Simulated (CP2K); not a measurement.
Runs of CP2K 2026.2 on SiO2. Symmetry: P4_2/mnm, No. 136, tetragonal system. The conventional cell has a = 4.233 Å, b = 4.233 Å, c = 2.693 Å, α = 90.00°, β = 90.00°, γ = 90.00°. Si (site symmetry mmm) has 6 O at 1.78 to 1.84 Å as nearest neighbours. O (site symmetry m2m) is surrounded by 3 Si at 1.78 to 1.84 Å. The cell comes from a database or a generator and needn't be the stable form of this composition.

```csv
level,gap on the mesh (eV),pressure (GPa),largest force (eV/Å)
LDA,4.87,-4.4,0.02
TPSS,5.30,-2.8,0.10
PBEsol,4.86,-2.4,0.03
AM05,(b),-1.8,(c)
BLYP,(a),4.6,(d)
PW91,4.96,0.1,0.10
```

Alike in all rows: task band structure; potentials or basis POTENTIAL_UZH Si GTH-PBE-q4, O GTH-PBE-q6; DZVP-MOLOPT-PBE-GTH basis; no spin polarisation; cell as given; k mesh 6 × 6 × 10; smearing fermi-dirac 0.05 eV.

Task: Fill in the values left out.

Result: (a) 5.15; (b) 4.84; (c) 0.06; (d) 2.06.

Caveats: the potentials were made for another functional, which shifts forces and pressure; the basis of atomic orbitals isn't converged, which shifts pressures, moduli and gaps.

Runs at the PBE level aren't shown here.

Wall-clock times with 6 atoms in the input: LDA band structure, 44 s; PBEsol band structure, 45 s; AM05 band structure, 45 s; PW91 band structure, 47 s; BLYP band structure, 67 s; TPSS band structure, 1.7 min. They ran on one thread of Arm Neoverse V1. The times give a sense of scale, and aren't a controlled comparison. The hosts were shared with other jobs.
